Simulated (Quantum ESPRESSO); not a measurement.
## SnS2 (Berndtite-2T): equation of state with PBE

SnS2 (Berndtite-2T):

```
CELL_PARAMETERS angstrom
3.63900 0.00000 0.00000
-1.81950 3.15147 0.00000
0.00000 0.00000 5.86800
ATOMIC_POSITIONS crystal
Sn 0.00000 0.00000 0.00000
S 0.66667 0.33333 0.75000
S 0.33333 0.66667 0.25000
```

| Property | Result |
| --- | --- |
| Program | Quantum ESPRESSO 7.5 |
| Task | equation of state |
| Functional | PBE |
| Potentials or basis | SSSP 1.3 efficiency PBE |
| Cutoff | 816 eV |
| Density cutoff | 6531 eV |
| k mesh | 8 × 8 × 5 |
| Occupations | fermi-dirac, width 0.05 eV |
| Spin | no spin polarisation |
| Mixing beta | 0.5 |
| Most SCF iterations | 120 |
| SCF threshold | 6e-10 Ry |

The equilibrium volume is 23.68 Å³/atom. The bulk modulus at fixed shape and positions is 72 GPa and the pressure derivative of the bulk modulus is 4.7.

Energy against volume, from the lowest point:
```
volume (Å³/atom)  energy (meV/atom)
          21.086              79.38
          21.535              52.14
          21.983              31.33
          22.432              16.27
          22.880               6.38
          23.329               1.12
          23.778               0.00
```

All runs of the series together: 8.4 min on 1 thread of Arm Neoverse V1, on a shared host.

Caveat: the cell was scaled at fixed shape and fractional positions, which overstates the stiffness of a crystal with free parameters, most of all of layers and chains; this functional lacks dispersion, which binds the layers, so the pressure and a relaxed spacing across them are unreliable.
